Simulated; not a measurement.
¹⁴N nuclear quadrupole resonance in KCSN

Cell: a computed structure from the Materials Project (it need not be an observed phase).

Space group Pbcm (No. 57); a = 6.8499, b = 6.7033, c = 7.7665 Å.

| site | Wyckoff | site symmetry | x | y | z |
| --- | --- | --- | --- | --- | --- |
| K | 4c | 2.. | 0.8012 | 0.7500 | 0.5000 |
| C | 4d | ..m | 0.2317 | 0.7128 | 0.7500 |
| S | 4d | ..m | 0.3952 | 0.8897 | 0.7500 |
| N | 4d | ..m | 0.8883 | 0.0838 | 0.7500 |

One atom of each set is listed.

The numbers come from a DFT calculation (PBE, plane waves and PAW, scalar-relativistic, 420 eV cutoff, Γ-centred 4×4×4 k-points, Fermi–Dirac smearing 0.02 eV).

¹⁴N: I = 1, Q = 20.44 mb (year-2017 value). Static lattice, zero field.

Task: The simulated lines lie at 0.0469, 1.53, 1.58 MHz. What are |C_Q|, η and |V_zz| at N?

Result: For I = 1 the lines are ν± = (3/4)|C_Q|(1 ± η/3) and ν₀ = |C_Q|η/2. Here |C_Q| = 2.07 MHz, η = 0.05 and |V_zz| = 4.19 × 10²¹ V/m². The calculation gives V_zz negative; the lines don't show the sign. The site has 1 C at 1.19 Å; also 4 K at 3.02–3.09 Å.

At N V_zz points along its bond to C (within 1°).

The largest force is 0.5 eV/Å, so the atoms aren't at the calculated equilibrium and relaxing them would move these values.

The run behind this (16 atoms in its input) took 48 s on one thread of Intel Xeon Platinum 8259CL (Skylake/Cascade Lake). Launch command: `dft run input.yaml --threads 1 --pin off --max-ram 2560MiB --backend cpu --events-out ev --progress --plain --runs-dir out`. The host was shared, so the time is rough. The program was a development build.
